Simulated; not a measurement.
This script for the levels without and with spin-orbit coupling of GaAs, space group F-43m with the program, Python API holds a mistake.

`gaas.py`:
```python
"""Levels of GaAs without and with spin-orbit coupling."""

from dataclasses import dataclass

import dft as az


@dataclass
class Settings:
    cutoff: int = 450


opts = Settings()

lattice = az.Lattice.of(
    (0.0, 2.82685, 2.82685),
    (2.82685, 0.0, 2.82685),
    (2.82685, 2.82685, 0.0),
)
sites = [
    ("Ga", (0.0, 0.0, 0.0)),
    ("As", (0.25, 0.25, 0.25)),
]
xtal = az.Crystal(lattice=lattice)
for symbol, position in sites:
    xtal = xtal.atom(symbol, position)

model = (
    xtal.calculation()
    .basis(opts.cutoff)  # a bare number is in eV
    .functional(az.Functional.PBESOL)
    .occupations(az.OccupationsMethod.GAUSSIAN)  # smearing steadies the SCF of a metal
    .kpoints(6, center="gamma")  # sampling of the Brillouin zone
    .band_table()  # levels at the mesh points
)
for label, variant in (("scalar-relativistic", model), ("spin-orbit", model.spin(soc=True))):
    summary = variant.report
    zero = summary["band_edges_ev"][0] if summary.get("band_edges_ev") else summary["fermi_energy_ev"]
    near = [round(e - zero, 3) for e in summary["eigenvalues_ev"][0] if abs(e - zero) < 3]
    print(label)
    print("  band edges (eV):", [round(e, 3) for e in summary.get("band_edges_ev") or []] or "none reported")
    print("  levels at k =", summary["kpoints_frac"][0], "within 3 eV of the zero:", near)
```

`python gaas.py` gives:
```text
Traceback (most recent call last):
  File "gaas.py", line 37, in <module>
    summary = variant.report
              ^^^^^^^^^^^^^^
AttributeError: 'Calculation' object has no attribute 'report'
```

What is wrong, and how is it mended?

The fault: the calculation is never run. The change:

```diff
--- before
+++ after
@@ -36,3 +36,3 @@
 for label, variant in (("scalar-relativistic", model), ("spin-orbit", model.spin(soc=True))):
-    summary = variant.report
+    summary = variant.run().report
     zero = summary["band_edges_ev"][0] if summary.get("band_edges_ev") else summary["fermi_energy_ev"]
```

After the fix:

```console
$ python gaas.py
scalar-relativistic
  band edges (eV): none reported
  levels at k = [0.0, 0.0, 0.0] within 3 eV of the zero: [-0.231, -0.231, -0.231, 0.208]
spin-orbit
  band edges (eV): none reported
  levels at k = [0.0, 0.0, 0.0] within 3 eV of the zero: [-0.512, -0.512, -0.174, -0.174, -0.174, -0.174, 0.156, 0.156]
```

Reading the output:
- The computed bands are complete only to about 3.5 eV above the Fermi level.
- The starting cell is as deposited in a crystallographic database; the results hold for this polymorph, which needn't be the stable one.
- Gaps and levels are Kohn-Sham values on a finite set of k-points.
- With spin-orbit coupling each level holds one electron and, with inversion or at time-reversal points, comes in pairs; a window in energy can cut a split set.
- Wall time of the script: 6.3 s on 1 thread of Intel(R) Xeon(R) Processor @ 2.30GHz, on a shared host, peak memory 0.65 GiB.
